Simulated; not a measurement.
Input and command of a calculation (plane waves; scalar-relativistic PAW potentials unless the input names others):

```yaml
crystal:
  lattice:
    - [4.951611, 0.0, 0.0]
    - [0.0, 4.951611, 0.0]
    - [0.0, 0.0, 4.951611]
  atoms:
    - { symbol: Na, position: [0.5, 0.0, 0.0] }
    - { symbol: Na, position: [0.0, 0.5, 0.0] }
    - { symbol: Na, position: [0.0, 0.0, 0.5] }
    - { symbol: "N", position: [0.0, 0.0, 0.0] }
basis:
  ecutwfc: 420
kpoints:
  mp_grid: { grid: [8, 8, 8] }
hamiltonian:
  xc: pbe
scf:
  occupations: { method: gaussian, width: 0.1 }
  mixing: { algorithm: anderson, beta: 1.5, ndim: 1, preconditioner: none }
  max_iter: 100
output:
  forces: true
  eigenvalues: true
  stress: true
```

```bash
dft run input.yaml --threads 1 --pin off --max-ram 1331MiB --backend cpu --events-out ev --progress --plain --runs-dir out
```

Task: What is wrong with this input?

Result: The program refuses it, because of mixing far too strong (scf.mixing: not typed → {"algorithm": "anderson", "beta": 1.5, "ndim": 1, "preconditioner": "none"}). Without that key it is accepted.

Abridged log:
```
Error: invalid value for `scf.mixing.beta`: must be finite and in (0, 1]; got 1.5
```